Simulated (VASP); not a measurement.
A run of VASP 6.6.1:

The input INCAR:

```
SYSTEM = HgS
PREC = Accurate
ENCUT = 520
EDIFF = 1E-6
ISMEAR = 0
SIGMA = 0.05
LREAL = .FALSE.
LASPH = .TRUE.
NELM = 150
ALGO = Normal
ISIF = 2
LWAVE = .FALSE.
LCHARG = .TRUE.
ISPIN = 2
MAGMOM = 0.5 0.5
LORBIT = 11
GGA = PE
LELF = .TRUE.
LVHAR = .TRUE.
NBANDS = 20
```

File KPOINTS:

```
regular mesh
0
G
  1 1 14
  0 0 0
```

Contents of POSCAR:

```
HgS
1.0
    9.0000000000      0.0000000000      0.0000000000
    0.0000000000      9.3000000000      0.0000000000
    0.0000000000      0.0000000000      4.6698454174
Hg S
1 1
Direct
    0.5000000000      0.5000000000      0.0000000000
    0.5000000000      0.5000000000      0.4650000000
```

Potentials or basis: VASP PAW PBE potentials, release 64 (Hg, S).

The run is started by

```bash
$ cat potpaw_PBE.64/Hg/POTCAR potpaw_PBE.64/S/POTCAR > POTCAR
$ mpirun -np 1 vasp_std > vasp.out
```

Hardware: 1 thread of Intel(R) Xeon(R) Platinum 8559C (Emerald Rapids), with other jobs on the host.

Task: How long does it take, and how much memory?

Result: Wall time 83 s on 1 thread of Intel(R) Xeon(R) Platinum 8559C (Emerald Rapids), with other jobs on the host, peak memory 0.58 GiB. Counts: scf iterations 18, k points 8.
